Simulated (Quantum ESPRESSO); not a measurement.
MnSe:

```xyz
2
Lattice="0.0000 2.9100 2.9100 2.9100 0.0000 2.9100 2.9100 2.9100 0.0000" Properties=species:S:1:pos:R:3 pbc="T T T"
Se    4.3650    4.3650    4.3650
Mn    0.0000    0.0000    0.0000
```

Base run:

| Item | Value |
| --- | --- |
| Program | Quantum ESPRESSO 7.5 |
| Functional | PBE |
| Potentials or basis | PseudoDojo 0.4.1 SR PBE standard |
| Cutoff | 1306 eV |
| Density cutoff | 5225 eV |
| k mesh | 8 × 8 × 8 |
| Occupations | fermi-dirac, width 0.05 eV |
| Spin | collinear spin, ferromagnetic start |
| Starting moments | [0.0, 4.0] μB |

Its results: band gap on the k mesh none (metal or under the smearing width); pressure 3.1 GPa; net moment 4.92 μB per cell; site moments Se +0.09; Mn +4.24 μB.

Problem. The run is repeated on the same cell with these changes: functional from PBE to PBEsol; potentials or basis from PseudoDojo 0.4.1 SR PBE standard to PseudoDojo 0.4.1 SR PBEsol standard. What comes out?

Solution. Band gap on the k mesh none (metal or under the smearing width); pressure 0.0 GPa; net moment 4.89 μB per cell; site moments Se +0.08; Mn +4.20 μB.

Caveats: a cell with one magnetic atom can't hold antiferromagnetic order, which such compounds often take; semilocal functionals often make such compounds metallic where correlation or magnetic order opens a gap, which also shifts bond lengths.

Wall-clock times with 2 atoms in the input: PBEsol band structure, 1.9 min; PBE band structure, 2 min. They ran on one thread of AMD EPYC 9R45 (Zen 5). Each time covers all that its run computed. The hosts were shared, so the times are rough.
